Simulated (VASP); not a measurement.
SnS: equation of state with PBE

The system is SnS.

```xyz
4
Lattice="2.0740 -5.7400 0.0000 2.0740 5.7400 0.0000 0.0000 0.0000 4.1770" Properties=species:S:1:pos:R:3 pbc="T T T"
Sn    2.0740    4.3624    3.1327
Sn    2.0740   -4.3624    1.0442
S     2.0740    1.7335    3.1327
S     2.0740   -1.7335    1.0442
```

Measurements of this composition are mostly on another form, of space group No. 62.

```
Program                : VASP 6.6.1
Task                   : equation of state
Functional             : PBE
Potentials or basis    : VASP PAW PBE potentials, release 64 (Sn_d, S)
Cutoff                 : 520 eV
k mesh                 : 7 × 7 × 7
Occupations            : fermi-dirac, width 0.05 eV
Spin                   : no spin polarisation
Further INCAR settings : ALGO = Normal; EDIFF = 1e-07; NBANDS = 28
```

```json
{
  "Equilibrium volume": "24.24 Å³/atom",
  "Bulk modulus at fixed shape and positions": "57 GPa",
  "Pressure derivative of the bulk modulus": "4.3"
}
```

Energy against volume, from the lowest point:
```csv
volume (Å³/atom),energy (meV/atom)
23.371,5.85
23.869,0.95
24.366,0.00
24.863,2.58
25.360,8.32
25.858,16.91
26.355,28.05
```

All runs of the series together: 35 min on 1 thread of Intel(R) Xeon(R) Platinum 8375C CPU @ 2.90GHz (Ice Lake), with other jobs on the host.

Caveat: the cell was scaled at fixed shape and fractional positions, which overstates the stiffness of a crystal with free parameters, most of all of layers and chains; the cell was measured hot, at 905 K.
